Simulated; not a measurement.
**TiO2: the effect of functional**

The system is TiO2.

```
CELL_PARAMETERS angstrom
1.47709 0.85280 6.88719
-1.47709 0.85280 6.88719
0.00000 -1.70560 6.88719
ATOMIC_POSITIONS crystal
Ti 0.00000 0.00000 0.00000
O 0.37953 0.37953 0.37953
O 0.62047 0.62047 0.62047
```

Measurements of this composition are mostly on another form, of space group No. 141.

The cell isn't the ideal one: volume scaled by 0.96.

Alike in all runs:

| Property | Result |
| --- | --- |
| Program | unnamed code |
| Task | single point |
| Potentials or basis | all-electron LAPW, scalar-relativistic |
| Basis error allowed | 0.002 eV/atom |
| k mesh | 10 × 10 × 10 |
| Occupations | fermi-dirac, width 0.05 eV |
| Spin | no spin polarisation |

```tsv
functional	cutoff	gap on the mesh (eV)	pressure (GPa)	largest force (eV/Å)
LDA	374 eV (chosen from the basis error)	2.75	-2.4	0.23
PBEsol	375 eV (chosen from the basis error)	2.80	1.0	0.16
r2SCAN	375 eV (chosen from the basis error)	?	?	?
```

What does the run with functional r2SCAN give?

gap on the mesh 3.20 eV; pressure 2.1 GPa; largest force 0.18 eV/Å.

A k mesh can miss the band edges.

Wall times with 3 atoms in the input: r2SCAN single point, 60 s; PBEsol single point, 67 s; LDA single point, 84 s. They ran on 2 threads of Intel Xeon at 2.5 GHz (Skylake/Cascade Lake). Each time covers all that its run computed. The hosts were shared with other jobs. The program was a development build.
